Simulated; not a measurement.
# Equation of state of GdCu

```
Gd Cu
1.0
     3.50200    0.00000    0.00000
     0.00000    3.50200    0.00000
     0.00000    0.00000    3.50200
Gd Cu
1 1
Direct
  0.50000 0.50000 0.50000
  0.00000 0.00000 0.00000
```

The cell is COD entry 2310294, as deposited and not checked against the literature; nothing was relaxed.

Semilocal functionals without a Hubbard term describe localised f shells poorly; where the shell is localised, the real material differs.

Other magnetic orders may lie lower; this is the state that the run reached.

No spin–orbit coupling, which matters for the heavy atoms here.

Methods: DFT, PBE, all-electron LAPW, scalar-relativistic; DFT, PBE, PAW with the program's default frozen-core files, scalar-relativistic.

For LAPW: a Γ-centred 9×9×9 k mesh, Fermi–Dirac smearing of 0.08 eV, basis error target 1 meV/atom, spin-polarised from start moments Gd1 7 μB. PAW takes a cutoff of 420 eV at this cell. The runs share mesh, smearing and spin set-up. Plane-wave (PAW) pressures include the program's estimate of the Pulay term.

The cell above is scaled evenly, with fractional coordinates and shape held.

Question: Estimate the equilibrium volume and bulk modulus that all-electron LAPW gives for this fixed shape.

Answer: V0 = 21.66 Å³/atom, B0 = 63 GPa, B0′ = 4.3, from a third-order Birch–Murnaghan fit to these pressures:
```json
{"V/V(cell)": "0.9600", "V (Å³/atom)": "20.615", "P, LAPW (GPa)": "3.50", "P, PAW (GPa)": "3.50", "moment, LAPW (μB)": "7.09"}
{"V/V(cell)": "0.9800", "V (Å³/atom)": "21.045", "P, LAPW (GPa)": "1.95", "P, PAW (GPa)": "1.96", "moment, LAPW (μB)": "7.09"}
{"V/V(cell)": "1.0000", "V (Å³/atom)": "21.474", "P, LAPW (GPa)": "0.57", "P, PAW (GPa)": "0.57", "moment, LAPW (μB)": "7.09"}
{"V/V(cell)": "1.0200", "V (Å³/atom)": "21.904", "P, LAPW (GPa)": "-0.68", "P, PAW (GPa)": "-0.68", "moment, LAPW (μB)": "7.09"}
{"V/V(cell)": "1.0400", "V (Å³/atom)": "22.333", "P, LAPW (GPa)": "-1.81", "P, PAW (GPa)": "-1.81", "moment, LAPW (μB)": "7.09"}
```

PAW's V0 lies 0.00 % from the all-electron value and its B0 0.0 %. Symmetry fixes shape and coordinates here, so this is the relaxed modulus.

Timing: 10 timed runs behind this (inputs of 2 atoms) took 6.8 to 31 s of wall time each (median 19 s), on one thread (processor not recorded). The program was a development build.
